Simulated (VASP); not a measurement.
# SrCoO3 (Pm-3m) in VASP: single point with PBE+TS-HI

Aim: the single point of SrCoO3 with PBE+TS-HI.

Program: VASP 6.6.1. These are calculated values, not measurements. Logs are shortened: lines on timing, memory, paths and dates and some standing lists are left out, and cuts for length are marked.

## 1. The undisturbed crystal

It takes space group Pm-3m (No. 221, cubic). The conventional cell has a = 3.829 Å, b = 3.829 Å, c = 3.829 Å, α = 90.00°, β = 90.00°, γ = 90.00°. Sr (site symmetry m-3m) is surrounded by 12 O at 2.71 Å. Co (site symmetry m-3m) has 6 O at 1.91 Å as nearest neighbours. O (site symmetry 4/mmm) has 2 Co at 1.91 Å as nearest neighbours.

## 2. Single point, PBE+TS-HI, non-collinear spin, ferromagnetic start (volume scaled by 0.96)

File INCAR:

```
PREC = Accurate ; ENCUT = 520
EDIFF = 1E-6 ; ISMEAR = -5
SIGMA = 0.05 ; LREAL = False
LASPH = True ; NELM = 120
ALGO = Normal ; ISIF = 2
LWAVE = False ; LCHARG = False
LNONCOLLINEAR = True ; MAGMOM = 0 0 0 2 0 0 0 0 0 0 0 0 0 0 0
LORBIT = 11 ; LMAXMIX = 4
GGA = PE ; IVDW = 21
```

File KPOINTS:

```
Automatic mesh
0
Gamma
  5 5 5
```

File POSCAR:

```
SrCoO3
1.0
    3.7771517646      0.0000000000      0.0000000000
    0.0000000000      3.7771517646      0.0000000000
    0.0000000000      0.0000000000      3.7771517646
Sr Co O
1 1 3
Cartesian
    0.0000000000      0.0000000000      0.0000000000
    1.8885758823      1.8885758823      1.8885758823
    1.8885758823      0.0000000000      1.8885758823
    0.0000000000      1.8885758823      1.8885758823
    1.8885758823      1.8885758823      0.0000000000
```

Potentials or basis: VASP PAW PBE potentials, release 64 (Sr_sv, Co, O).

Started as:

```sh
$ cat potpaw_PBE.64/Sr_sv/POTCAR potpaw_PBE.64/Co/POTCAR potpaw_PBE.64/O/POTCAR > POTCAR
$ mpirun -np 1 vasp_ncl > vasp.out
```

OUTCAR:

```text
PREC = Accurate
   ENCUT = 520
   EDIFF = 1E-6
   ISMEAR = -5
   LREAL = False
   LASPH = True
   NELM = 120
   ISIF = 2
   LNONCOLLINEAR = True
   LORBIT = 11
   GGA = PE
   IVDW = 21
  IVDW =  21

 ion  position               nearest neighbor table
   1  0.000  0.000  0.000-   3 2.67   4 2.67   5 2.67   3 2.67   4 2.67   4 2.67   5 2.67   4 2.67
                             3 2.67   5 2.67   3 2.67   5 2.67   2 3.27   2 3.27   2 3.27   2 3.27
   2  0.500  0.500  0.500-   3 1.89   4 1.89   5 1.89   5 1.89   3 1.89   4 1.89   1 3.27   1 3.27
                             1 3.27   1 3.27   1 3.27   1 3.27   1 3.27   1 3.27
   3  0.500  0.000  0.500-   2 1.89   2 1.89   1 2.67   1 2.67   1 2.67   1 2.67
   4  0.000  0.500  0.500-   2 1.89   2 1.89   1 2.67   1 2.67   1 2.67   1 2.67
   5  0.500  0.500  0.000-   2 1.89   2 1.89   1 2.67   1 2.67   1 2.67   1 2.67

  LATTYP: Found a simple cubic cell.
 ALAT       =     3.7771517646

  Lattice vectors:

 A1 = (   3.7771517646,   0.0000000000,   0.0000000000)
 A2 = (   0.0000000000,   3.7771517646,   0.0000000000)
 A3 = (   0.0000000000,   0.0000000000,   3.7771517646)

Analysis of symmetry for initial positions (statically):
=====================================================================
 Subroutine PRICEL returns:
 Original cell was already a primitive cell.

 Routine SETGRP: Setting up the symmetry group for a
 simple cubic supercell.

 Subroutine GETGRP returns: Found 48 space group operations
 (whereof 48 operations were pure point group operations)
 out of a pool of 48 trial point group operations.

The static configuration has the point symmetry O_h .

Analysis of symmetry for dynamics (positions and initial velocities):
=====================================================================
 Subroutine PRICEL returns:
 Original cell was already a primitive cell.

 Routine SETGRP: Setting up the symmetry group for a
 simple cubic supercell.

 Subroutine GETGRP returns: Found 48 space group operations
 (whereof 48 operations were pure point group operations)
 out of a pool of 48 trial point group operations.

The dynamic configuration has the point symmetry O_h .

Analysis of structural, dynamic, and magnetic symmetry:
=====================================================================
 Subroutine PRICEL returns:
 Original cell was already a primitive cell.

 Routine SETGRP: Setting up the symmetry group for a
 simple cubic supercell.

 Subroutine GETGRP returns: Found  8 space group operations
[... 163 lines left out ...]
 fundamental gap:     -0.1220979323
 Fermi energy:         4.6773576711

 k-point     1 :       0.0000    0.0000    0.0000
  band No.  band energies     occupation
      1     -27.9835      1.00000
      2     -27.9687      1.00000
      3     -14.1722      1.00000
      4     -13.9617      1.00000
      5     -12.5233      1.00000
      6     -12.5218      1.00000
[... 1018 lines left out ...]
     45      12.3063      0.00000
     46      12.3071      0.00000

------------------------ aborting loop because EDIFF is reached ----------------------------------------

  Hirshfeld charges:
            ion         q(e)
   ------------------------------
      1     Sr          0.241
      2     Co          0.542
      3     O          -0.261
      4     O          -0.261
      5     O          -0.261

  Tkatchenko/Scheffler method for vdW energy calculation

  Number of pair interactions contributing to vdW energy:  145736

  Edisp (eV):   -1.01099

  FORCE on cell =-STRESS in cart. coord.  units (eV):
  Direction    XX          YY          ZZ          XY          YZ          ZX
  --------------------------------------------------------------------------------------
  -------------------------------------------------------------------------------------
  Total       0.41347     0.41628     0.41628    -0.00000     0.00000     0.00000
  in kB      12.29324    12.37661    12.37661    -0.00000     0.00004     0.00000
  external pressure =       12.35 kB  Pullay stress =        0.00 kB

 VOLUME and BASIS-vectors are now :
 -----------------------------------------------------------------------------
  energy-cutoff  :      520.00
  volume of cell :       53.89
      direct lattice vectors                 reciprocal lattice vectors
     3.777151765  0.000000000  0.000000000     0.264749754  0.000000000  0.000000000
     0.000000000  3.777151765  0.000000000     0.000000000  0.264749754  0.000000000
     0.000000000  0.000000000  3.777151765     0.000000000  0.000000000  0.264749754

 POSITION                                       TOTAL-FORCE (eV/Angst)
 -----------------------------------------------------------------------------------
      0.00000      0.00000      0.00000         0.000000      0.000000      0.000000
      1.88858      1.88858      1.88858         0.000000      0.000000      0.000000
      1.88858      0.00000      1.88858         0.000000      0.000000      0.000000
      0.00000      1.88858      1.88858         0.000000      0.000000      0.000000
      1.88858      1.88858      0.00000         0.000000      0.000000      0.000000
 -----------------------------------------------------------------------------------
    total drift:                                0.000000      0.000000      0.000000

  FREE ENERGIE OF THE ION-ELECTRON SYSTEM (eV)
  ---------------------------------------------------
  free  energy   TOTEN  =       -33.0177788439 eV

  energy  without entropy=      -33.0177788439  energy(sigma->0) =      -33.01777884

 total charge

# of ion       s       p       d       tot
------------------------------------------
    1        2.003   5.809   0.234   8.045
    2        0.432   0.688   7.140   8.259
    3        1.570   3.423   0.000   4.994
    4        1.570   3.423   0.000   4.993
    5        1.570   3.423   0.000   4.994
--------------------------------------------------
tot          7.145  16.766   7.374  31.285

 magnetization (x)

# of ion       s       p       d       tot
------------------------------------------
    1        0.001   0.006   0.004   0.011
    2        0.013  -0.001   1.505   1.516
    3        0.007   0.117   0.000   0.124
    4        0.007   0.118   0.000   0.125
    5        0.007   0.117   0.000   0.124
--------------------------------------------------
tot          0.035   0.357   1.509   1.901

 magnetization (y)

# of ion       s       p       d       tot
------------------------------------------
    1        0.000   0.000   0.000   0.000
    2        0.000  -0.000  -0.000  -0.000
    3        0.000   0.000   0.000   0.000
    4       -0.000   0.000   0.000   0.000
    5       -0.000  -0.000   0.000  -0.000
--------------------------------------------------
tot         -0.000  -0.000  -0.000  -0.000

 magnetization (z)

# of ion       s       p       d       tot
------------------------------------------
    1        0.000  -0.000   0.000  -0.000
    2        0.000   0.000  -0.000  -0.000
    3        0.000   0.000   0.000   0.000
    4        0.000  -0.000   0.000  -0.000
    5       -0.000   0.000   0.000   0.000
--------------------------------------------------
tot         -0.000   0.000  -0.000  -0.000
```

Wall time 5 min (1 thread of Intel Xeon Platinum 8559C (Emerald Rapids), shared host); peak memory 0.33 GiB.

What came out:

| Item | Value |
| --- | --- |
| Free energy | -33.0178 eV |
| Pressure | 1.2 GPa |
| Band gap on the k mesh | none (metal or under the smearing width) |
| Net moment | 2.02 μB per cell |
| Valence electrons inside the program's atomic spheres | Sr 8.04; Co 8.26; O 4.99 |
| Hirshfeld charges | Sr +0.24; Co +0.54; O -0.26 e |
| Dispersion energy per atom | -0.202 eV |

Levels at points of the mesh, in eV from the Fermi level:
```
           k point  band 34  band 35  band 36  band 37  band 38  band 39  band 40  band 41
(0.00, 0.00, 0.00)    -1.52    -1.04    -1.04    -1.04    -0.82    -0.81    -0.81    -0.45
```

Moments on the atoms (μB; x, y, z):
```
Sr  0.01 0.00 0.00
Co  1.52 0.00 0.00
O   0.12 0.00 0.00
O   0.12 0.00 0.00
O   0.12 0.00 0.00
```

Caveat: a cell with one magnetic atom can't hold antiferromagnetic order, which such compounds often take; semilocal functionals often make such compounds metallic where correlation or magnetic order opens a gap, which also shifts bond lengths; pairwise dispersion overbinds metals, which lowers pressure and volume; tetrahedron occupations give inexact forces and stress in metals.
